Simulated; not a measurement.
**Pressure against volume: MnSe**

```cif
data_structure
_symmetry_space_group_name_H-M 'Fm-3m'
_symmetry_Int_Tables_number 225
_cell_length_a 5.4480
_cell_length_b 5.4480
_cell_length_c 5.4480
_cell_angle_alpha 90.000
_cell_angle_beta 90.000
_cell_angle_gamma 90.000
_cell_volume 161.70
loop_
_atom_site_label
_atom_site_type_symbol
_atom_site_symmetry_multiplicity
_atom_site_Wyckoff_symbol
_atom_site_fract_x
_atom_site_fract_y
_atom_site_fract_z
_atom_site_occupancy
Mn1 Mn 4 a 0.00000 0.00000 0.00000 1
Se1 Se 4 b 0.50000 0.00000 0.00000 1
```

The runs use the primitive cell with vectors (0.000, 2.724, 2.724), (2.724, 0.000, 2.724), (2.724, 2.724, 0.000) Å, to which the k mesh refers.

The cell is COD entry 9008676, as deposited and not checked against the literature; nothing was relaxed. It is an old determination, and later ones may differ.

The magnetic state is the one reached from the start moments; no search over orders was made, so it needn't be the ground state.

Levels of theory: DFT, PBE, all-electron LAPW, scalar-relativistic; DFT, PBE, PAW with the program's default frozen-core files, scalar-relativistic.

For LAPW: a Γ-centred 13×13×13 k mesh, Fermi–Dirac smearing of 0.05 eV, basis error target 0.5 meV/atom, spin-polarised from start moments Mn1 4 μB. PAW takes a cutoff of 420 eV at this cell. The runs share mesh, smearing and spin set-up. Plane-wave (PAW) pressures include the program's estimate of the Pulay term.

The cell above is scaled evenly, with fractional coordinates and shape held.

```json
{"V/V(cell)": "0.9405", "V (Å³/atom)": "19.010", "P, LAPW (GPa)": "1.24", "P, PAW (GPa)": "1.22", "moment, LAPW (μB)": "4.53"}
{"V/V(cell)": "0.9700", "V (Å³/atom)": "19.606", "P, LAPW (GPa)": "-0.26", "P, PAW (GPa)": "-0.28", "moment, LAPW (μB)": "4.63"}
{"V/V(cell)": "1.0000", "V (Å³/atom)": "20.213", "P, LAPW (GPa)": "-1.54", "P, PAW (GPa)": "-1.56", "moment, LAPW (μB)": "4.73"}
{"V/V(cell)": "1.0300", "V (Å³/atom)": "20.819", "P, LAPW (GPa)": "-2.79", "P, PAW (GPa)": "-2.80", "moment, LAPW (μB)": "4.80"}
{"V/V(cell)": "1.0600", "V (Å³/atom)": "21.425", "P, LAPW (GPa)": "-4.00", "P, PAW (GPa)": "-4.02", "moment, LAPW (μB)": "4.85"}
```

Timing: 10 timed runs behind this (inputs of 2 atoms) took 11 to 61 s of wall time each (median 38 s), on one thread (processor not recorded). The program was a development build.
